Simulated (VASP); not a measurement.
# Settings for GaCuSe₂: relaxation of the atoms

GaCuSe₂, P1 (no. 1), 8 atoms in the cell. PBE with D3(BJ), relaxation of the atoms; PAW potentials Se, Ga_d, Cu (PBE set). VASP 6.6.1.

Wanted: energy within 1 meV/atom; two shortest distances of each atom within 0.01 Å.

POSCAR:
```
GaCuSe2
1.0
   -2.8095500000      2.8095500000      5.5130000000
    2.8095500000     -2.8095500000      5.5130000000
    2.8095500000      2.8095500000     -5.5130000000
Se Ga Cu
4 2 2
Direct
    0.1313030000      0.6335150000      0.0136940000
    0.8824440000      0.8632950000      0.4931580000
    0.6273120000      0.1228480000      0.9986070000
    0.3722620000      0.3848590000      0.5032800000
    0.2384380000      0.7400680000      0.4875940000
    0.4921280000      0.5077230000      0.0065560000
    0.7403560000      0.2425880000      0.4858710000
    0.0157570000      0.0051050000      0.0112400000
```

The series start from Force threshold EDIFFG (eV/Å): -0.02; Electronic threshold EDIFF (eV): 1e-6; Relaxation method: conjugate gradient, POTIM 0.5; Mixing and least electronic steps: default. Each series keeps the choices made before it, and each single choice may use up half of a tolerance.

## Force threshold EDIFFG (eV/Å)

| Force threshold EDIFFG (eV/Å) | Energy less reference (meV/atom) | Two shortest distances of each atom, largest deviation (Å) |
|---|---|---|
| -0.1 | 0.6 | 0.019 |
| -0.05 | 0.3 | 0.007 |
| -0.03 | 0.1 | 0.005 |
| -0.02 | 0.0 | 0.002 |
| -0.01 | 0.0 | 0.001 |
| -0.005 | 0.0 | 0.000 |
| -0.002 (reference) | 0.0 | 0.000 |

Chosen: -0.03, the loosest value from which every tighter one stays within half of the tolerance.

## Electronic threshold EDIFF (eV)

| Electronic threshold EDIFF (eV) | Energy less reference (meV/atom) | Two shortest distances of each atom, largest deviation (Å) | Time (s) |
|---|---|---|---|
| 0.001 | 0.2 | 0.006 | 113 |
| 0.0001 | 0.0 | 0.003 | 98 |
| 1e-5 | 0.0 | 0.001 | 90 |
| 1e-6 | 0.0 | 0.000 | 143 |
| 1e-7 (reference) | 0.0 | 0.000 | 122 |

Chosen: 0.0001.

## Relaxation method

| Relaxation method | Energy less reference (meV/atom) | Two shortest distances of each atom, largest deviation (Å) | SCF iterations | Time (s) |
|---|---|---|---|---|
| conjugate gradient, POTIM 0.5 | 0.0 | 0.000 | 61 | 98 |
| conjugate gradient, POTIM 0.2 | 0.0 | 0.003 | 84 | 132 |
| conjugate gradient, POTIM 1.0 | 0.0 | 0.004 | 55 | 85 |
| quasi-Newton, POTIM 0.5 | 0.1 | 0.005 | 40 | 58 |
| quasi-Newton, POTIM 0.3, 10 steps kept | 0.1 | 0.004 | 58 | 83 |
| quasi-Newton, POTIM 0.5, at least 5 electronic steps | 0.0 | 0.002 | 94 | 128 |
| damped dynamics, POTIM 0.2, SMASS 0.4 | 0.0 | 0.004 | 70 | 102 |
| damped dynamics, POTIM 0.4, SMASS 0.8 | 0.0 | 0.002 | 52 | 74 |
| velocity quench, POTIM 0.1 | 0.1 | 0.006 | 44 | 55 |

Chosen: quasi-Newton, POTIM 0.5, the fastest of those that stay within half of the tolerance.

## Mixing and least electronic steps

| Mixing and least electronic steps | Energy less reference (meV/atom) | Two shortest distances of each atom, largest deviation (Å) | SCF iterations |
|---|---|---|---|
| default | 0.0 | 0.000 | 40 |
| MAXMIX 40 | 0.1 | 0.004 | 37 |
| NELMIN 4 | 0.0 | 0.001 | 44 |
| NELMIN 4, MAXMIX 40 | 0.0 | 0.001 | 44 |
| ALGO Fast | 0.2 | 0.006 | 43 |

Chosen: default.

## All choices together

| Input | Energy less reference (meV/atom) | Two shortest distances of each atom, largest deviation (Å) |
|---|---|---|
| program defaults (naive) | 0.1 | 0.007 |
| chosen settings | 0.1 | 0.006 |
| reference settings throughout | 0.0 | 0.000 |

The tolerance is met.

## The input

INCAR:
```
ALGO = Normal
EDIFF = 1E-4
EDIFFG = -0.03
ENCUT = 350
GGA = PE
IBRION = 1
ISIF = 2
ISMEAR = 0
IVDW = 12
KPAR = 4
LASPH = True
LCHARG = False
LREAL = False
LWAVE = False
NELM = 100
NSW = 150
POTIM = 0.5
PREC = Normal
SIGMA = 0.05
```

KPOINTS:
```
k-points
0
Gamma
  3 3 4
```

Commands:
```
cat potpaw_PBE.64/Se/POTCAR potpaw_PBE.64/Ga_d/POTCAR potpaw_PBE.64/Cu/POTCAR > POTCAR
mpirun -np 4 vasp_std > vasp.out
```

The naive input happens to agree within the tolerance here, in 61 s.

Limits: the start was distorted on purpose (atoms moved at random), so the space group given is the start's and not the crystal's.

The chosen input took VASP 6.6.1 58 s on 4 cores (Intel Xeon Platinum 8488C (Sapphire Rapids)), a shared host.

## An input that fails: ionic step far too long

VASP's message: internal error in: us.F  at line: 1398 internal ERROR SETYLM_AUG: -21 25 1515 43 -22 24 24 If you are not a developer, you should not encounter this problem. Please submit a bug report.

Changes against the starting input:
```
- NELM = 100
- IBRION = 2
- NSW = 150
- POTIM = 0.5
+ NELM = 60
+ IBRION = 3
+ NSW = 30
+ POTIM = 5.0
+ SMASS = 0.4
```
